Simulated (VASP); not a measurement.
Here is a VASP 6.6.1 calculation.

The input INCAR:

```
PREC = Accurate
ENCUT = 520
EDIFF = 1E-7
ISMEAR = -1
SIGMA = 0.05
LREAL = Auto
LASPH = True
NELM = 80
ALGO = Normal
ISIF = 2
LWAVE = False
LCHARG = False
GGA = PS
NBANDS = 32
NELECT = 38.0
```

The input KPOINTS:

```
regular mesh
0
Gamma
  2 2 2
```

POSCAR

```
Li3H8N4
1.0
    0.0000000000      3.5235190000      5.4706270000
    3.4944190000      0.0000000000      5.4706270000
    3.4944190000      3.5235190000      0.0000000000
Li H N
3 8 4
Direct
    0.3506951008      0.4273875577      0.6972629207
    0.6887020674      0.5551590110      0.8832775359
    0.9488376492      0.8570431027      0.6226878626
    0.7875414078      0.0828341452      0.9223401056
    0.2541570375      0.6264001637      0.1229375659
    0.2738794663      0.8231245882      0.1794741270
    1.0255927138      0.0966186890      0.7364525597
    0.6725229632     -0.0399629294      0.4159911047
   -0.2472238841      0.7634901183      0.0224202148
    0.0805620213      0.3919615121      0.0864585056
    0.2918374899      0.2159653634      0.5800181749
    0.8223433910      0.2012504310      0.7666930240
    0.3234840489      0.6326951971      0.2508565464
    0.5048117262      1.0088904509      0.6382217014
    0.9396268003      0.5450659049      0.9586175400
```

Potentials or basis: VASP PAW PBE potentials, release 64 (Li_sv, H, N).

Run with:

```sh
$ cat potpaw_PBE.64/Li_sv/POTCAR potpaw_PBE.64/H/POTCAR potpaw_PBE.64/N/POTCAR > POTCAR
$ mpirun -np 1 vasp_std > vasp.out
```

(1) What does it give for the band gap on the k mesh?

(2) Estimate the largest force.

Results:

(1) 2.23 eV, indirect (least direct gap 2.44 eV).

(2) 5.442 eV/Å.

Caveat: the k mesh is coarse (spacing up to 0.70 Å⁻¹), so the values aren't converged; the cell carries a net charge on a neutralising background, which shifts energy and pressure; the cell is charged against a uniform background, so pressure and absolute levels hang on convention; the PAW data sets were made with another functional, which shifts forces and pressure a little.

Cost: the PBEsol single point behind this (15 atoms in its input) took 74 s on one MPI rank of Intel Xeon Platinum 8375C (Ice Lake). The host was shared with other jobs.
